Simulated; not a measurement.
**What moves the field gradients of Be₁₂Co?**

Cell of run 1: a Materials Project structure (computed, not necessarily an observed phase), taken as it stands.

Space group I4/mmm (No. 139); a = 7.1574, c = 4.0820 Å.

```csv
site,Wyckoff,site symmetry,x,y,z
Be1,8f,..2/m,0.2500,0.2500,0.7500
Be5,8i,m2m.,0.0000,0.3455,0.0000
Be9,8j,m2m.,0.5000,0.2872,0.0000
Co,2a,4/mmm,0.0000,0.0000,0.0000
```

One atom of each set is listed; the run and its k-mesh use a cell of 13 atoms with edges of 5.46, 5.46, 5.46 Å.

All runs are DFT with the program (plane waves and PAW, scalar-relativistic unless spin–orbit coupling is named, Γ-centred meshes, Fermi–Dirac smearing where given) in this cell. Start moments of run 1 as typed (μB): 2 on each Co, none on the rest.

Run 1: PBE, with a start moment, atoms as given; 420 eV, 9×9×9 k-points, smearing 0.05 eV.
Run 2: r2SCAN, with a start moment, atoms as given; 500 eV, 9×9×9 k-points, smearing 0.05 eV.
Run 3: PBE, gradients read without the response of the cores, with a start moment, atoms as given; 420 eV, 9×9×9 k-points, smearing 0.05 eV.

```csv
run,Be1 V_zz (η),Be9 V_zz (η),Co V_zz (η)
1,0.30 (0.55),0.27 (0.90),0.13 (0.00)
```

The results of the other runs, out of order. V_zz in 10²¹ V/m²; 3 of the 4 sets of like atoms are followed.

```tsv
result	Be1 V_zz (η)	Be9 V_zz (η)	Co V_zz (η)
A	0.28 (0.58)	0.25 (0.89)	0.41 (0.00)
B	0.31 (0.54)	0.28 (0.86)	0.030 (0.00)
```

Task: Which result belongs to which run?

Result: A is run 2, B is run 3. Taken one at a time, the functional (r2SCAN with its higher cutoff) moves the tensors on these sites by up to 0.27 (largest principal value of the change, on Co), the response of the cores by 0.10 (Co).

With these PAW files V_zz is typically within 2 to 3 % of all-electron values, but misses above 10 % occur on Co. In run 2 the program didn't check the stability of the electronic state in full, so a lower one may lie near. In runs 1, 2, 3 there is no gap above 0.1 eV, so the gradients can move by 10 % or more with the k-mesh. In runs 1, 2, 3 the start moments die out.

Run times: 3 timed runs behind this (inputs of 13 atoms) took 63 s to 3.3 min of wall time each, on one thread of Intel Xeon Platinum 8259CL (Skylake/Cascade Lake). Launch command: `dft run input.yaml --threads 1 --pin off --max-ram 2560MiB --backend cpu --events-out ev --progress --plain --runs-dir out`. The hosts were shared, and the program was a development build.
